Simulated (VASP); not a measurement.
BiClO under changes of volume

One of the cells (18.861 Å³/atom); the others are scaled copies at fixed shape and fractional positions:

```xyz
6
Lattice="3.9112 0.0000 0.0000 0.0000 3.9112 0.0000 0.0000 0.0000 7.3976" Properties=species:S:1:pos:R:3 pbc="T T T"
Bi    0.0000    1.9556    4.9635
Bi    1.9556    0.0000    2.4341
Cl    1.9556    0.0000    6.3086
Cl    0.0000    1.9556    1.0889
O     1.9556    1.9556    3.6988
O     0.0000    0.0000    3.6988
```

* Program: VASP 6.6.1
* Functional: PBEsol
* Potentials or basis: VASP PAW PBE potentials, release 64 (Bi_d, Cl, O)
* Cutoff: 520 eV
* k mesh: 7 × 7 × 4
* Occupations: fermi-dirac, width 0.05 eV
* Spin: no spin polarisation

| volume (Å³/atom) | energy over the lowest point (meV/atom) | pressure (GPa) | gap on the mesh (eV) | largest force (eV/Å) |
| --- | --- | --- | --- | --- |
| 17.382 | 21.41 | 7.0 | 2.53 | 0.969 |
| 17.752 | 7.94 | 4.4 | 2.53 | 0.674 |
| 18.121 | 0.28 | 2.0 | 2.53 | 0.401 |
| 18.861 | 0.00 | -2.0 | 2.51 | 0.128 |
| 19.231 | 6.35 | -3.7 | 2.50 | 0.302 |
| 19.601 | ? | ? | ? | ? |

Q: What does the run at 19.601 Å³/atom give?

A: Energy over the lowest point 16.44 meV/atom; pressure -5.3 GPa; gap on the mesh 2.49 eV; largest force 0.503 eV/Å.

Worked out: A Birch-Murnaghan fit of order 3 (a polynomial in V^(-2/3)) to the other rows has its minimum at 18.50 Å³/atom with B0 = V·E''(V) = 101 GPa and B' = 4.5 at fixed shape and positions, which overstates the stiffness. It gives 16.44 meV/atom at 19.601 Å³/atom, against the run's 16.44, and -dE/dV = -5.1 GPa, against -5.3. A parabola through the other rows of the gap, of slope -0.918 eV per unit of ln V there, extrapolates to 2.48 eV, against the run's 2.49.

Energies are extrapolated to zero smearing.

Caveats: the PAW data sets were made with another functional, which shifts forces and pressure a little; spin-orbit coupling is left out, which as a rule narrows the gap of such compounds by several tenths of an eV; an odd mesh through Γ misses points on the zone boundary, where band edges often lie.

Time and hardware: 6 timed runs behind this (PBEsol equation of state; inputs of 6 atoms) needed 44 to 63 s of wall time each (median 55 s), on 2 MPI ranks of Intel Xeon Platinum 8488C (Sapphire Rapids). Launch command: `mpirun -np 2 vasp_std > vasp.out`. The hosts were shared, so the times are rough.
